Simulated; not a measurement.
# SiO2: 17O NMR of the central transition

Cell: an entry of the Crystallography Open Database (COD; perhaps a calculated or model structure).

Space group Ima2 (No. 46); a = 10.2170, b = 7.9579, c = 4.9565 Å.

```csv
site,Wyckoff,site symmetry,x,y,z
Si,8c,1,0.8982,0.3566,0.5000
O5,8c,1,0.9207,0.1906,0.3152
O9,4b,m..,0.7500,0.4245,0.4584
O11,4a,..2,0.5000,0.0000,0.9057
```

One atom of each set is listed; the run and its k-mesh use a cell of 12 atoms with edges of 6.93, 6.93, 6.93 Å.

All values are calculated (DFT, PBE, plane waves and PAW (field gradients read without the response of the frozen cores, which leaves them typically 4 to 6 % off), scalar-relativistic, 420 eV cutoff, Γ-centred 5×5×5 k-points, Fermi–Dirac smearing 0.02 eV), not measured.

17O has I = 5/2 and Q = -25.58 mb (Pyykkö 2018); at 16.4 T its Larmor frequency is ν₀ = 94.7 MHz. Only the quadrupole interaction is simulated: positions count from each site's isotropic chemical shift, and J coupling is left out, as are shift anisotropy and dipolar coupling, which fast spinning averages.

Problem. Give C_Q, η, the quadrupolar product P_Q = |C_Q|(1 + η²/3)^½, the second-order isotropic shift and the breadth of the pattern (fast magic-angle spinning) for each O site.

Solution. 

```tsv
site	first shell	C_Q (MHz)	η	P_Q (MHz)	δ_QIS (ppm)	breadth (kHz)
O5	2 Si at 1.62 Å, angle 135°	-5.61	0.34	5.72	-21.9	4.78
O9	2 Si at 1.62 Å, angle 138°	-5.69	0.27	5.76	-22.2	4.80
O11	2 Si at 1.61 Å, angle 146°	-6.08	0.18	6.11	-25.0	5.32
```

δ_QIS = −(ν_Q²/30ν₀²)[I(I+1) − 3/4](1 + η²/3) × 10⁶ ppm with ν_Q = 3|C_Q|/[2I(2I−1)]; it falls as 1/B₀² in ppm, and the breadth as 1/B₀ in kHz.

At O5, O9 and O11 V_zz runs parallel to the line that joins its two neighbours (within 1°) in each case.

The largest force is 0.4 eV/Å, so the atoms aren't at the calculated equilibrium and relaxing them would move these values.

Hardware: 1 thread of AMD EPYC 9R45 (Zen 5) (x86_64; 16 cores open to the job, memory cap 3.0 GiB, no GPU), a shared host with a load of 0.2 a core. Wall time 9.1 s, CPU time 8.9 s, peak memory 0.51 GiB.
